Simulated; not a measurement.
# How the vibrations of Li₂S change with volume

These are results of DFT PBE, scalar-relativistic, plane waves, PAW, not measurements. Settings: 420 eV plane-wave cutoff, Γ-centred 8×8×8 mesh, fixed occupations. No spin polarisation. Phonons by linear response, acoustic sum rule imposed.

The cell, relaxed at this level:
```cif
data_structure
_symmetry_space_group_name_H-M 'Fm-3m'
_symmetry_Int_Tables_number 225
_cell_length_a 5.7057
_cell_length_b 5.7057
_cell_length_c 5.7057
_cell_angle_alpha 90.000
_cell_angle_beta 90.000
_cell_angle_gamma 90.000
_cell_volume 185.75
loop_
_atom_site_label
_atom_site_type_symbol
_atom_site_symmetry_multiplicity
_atom_site_Wyckoff_symbol
_atom_site_fract_x
_atom_site_fract_y
_atom_site_fract_z
_atom_site_occupancy
Li1 Li 8 c 0.25000 0.75000 0.75000 1
S1 S 4 a 0.00000 0.00000 0.00000 1
```

Cells at 0.98 and 1.02 times the equilibrium volume were relaxed in shape and atoms as far as symmetry leaves them free; γ = −d ln ν / d ln V, modes matched by rank.

Question: Give the optical frequencies at Γ without the LO field (cm⁻¹) at the three volumes and the mode Grüneisen parameters.

Answer:
| 0.98 V | V | 1.02 V | γ | degeneracy |
| --- | --- | --- | --- | --- |
| 331 | 319 | 307 | 1.88 | 3 |
| 382 | 372 | 363 | 1.26 | 3 |

Question: What pressures hold the two strained cells, and what bulk modulus follows?

Answer: 0.85 GPa at 0.98 V and -0.78 GPa at 1.02 V, so B = −dP/d ln V ≈ 41 GPa.

Question: How does the gap respond?

Answer: It is 3.38, 3.39 and 3.41 eV at 0.98, 1 and 1.02 V: dE_g/d ln V = 0.6 eV.

Question: And the dielectric constants (a third of the trace)?

Answer: ε∞: 3.89, 3.87, 3.86; ε0: 7.5, 7.8, 8.0, in order of rising volume.

Wall times, where recorded: PBE single point (2 runs, 3 atoms), 1.9 to 2.5 s each on one thread (processor not recorded); PBE cell relaxation (3 atoms), 4.5 s on one thread of Intel Xeon Platinum 8175M (Skylake/Cascade Lake); PBE phonon run (3 runs), 61 to 62 s each on one thread (processor not recorded). Launch command: `dft run input.yaml --threads 1 --pin off --max-ram 1228MiB --backend cpu --events-out ev --progress --plain --runs-dir out`. Each time covers all that its run computed. Some hosts were shared with other jobs. The program was a development build.
